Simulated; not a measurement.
**BePd: how the free axis answers a strain**

BePd, Pm-3m, a = 2.829 Å. The structure is a COD entry; whether it is the stable form wasn't checked. The program: PBE, PAW, 420 eV, Γ-centred 14×14×14 mesh on 2 atoms, Gaussian smearing 0.10 eV; no spin polarisation. Series: uniaxial strain along c, with a, b and atoms relaxed; x is the strain in per cent. y is the change of a in per cent of 2.829 Å.

```
x (%) y (%)
 -3.0   1.07
 -2.0   0.78
 -1.0   0.44
  0.0   0.00
  1.0  -0.46
  2.0      ?
  3.0  -1.35
```

Fit y = c1 x + c2 x² to the other rows, say what c1 measures, and predict the missing y.

Least squares on the rows shown. y = −0.4100 x − 0.01500 x². So −c1 = 0.410 is Poisson's ratio for this pair of axes. With a term in x³ added, the coefficient of x becomes -0.4474, 9 % more, which shows how far this figure hangs on the form. At x = 2.0 the fit asked for gives -0.88 %. The run gave -0.94 %, so the fit is 0.06 % too high, within twice the rms miss on the fitted rows (0.03 %).

Wall time of the runs with 2 atoms in the input, where recorded: PBE single point, 2.7 s; PBE cell relaxation (6 runs), 32 to 34 s each. They ran on one thread (processor not recorded). Each time covers all that its run computed. The program was a development build.
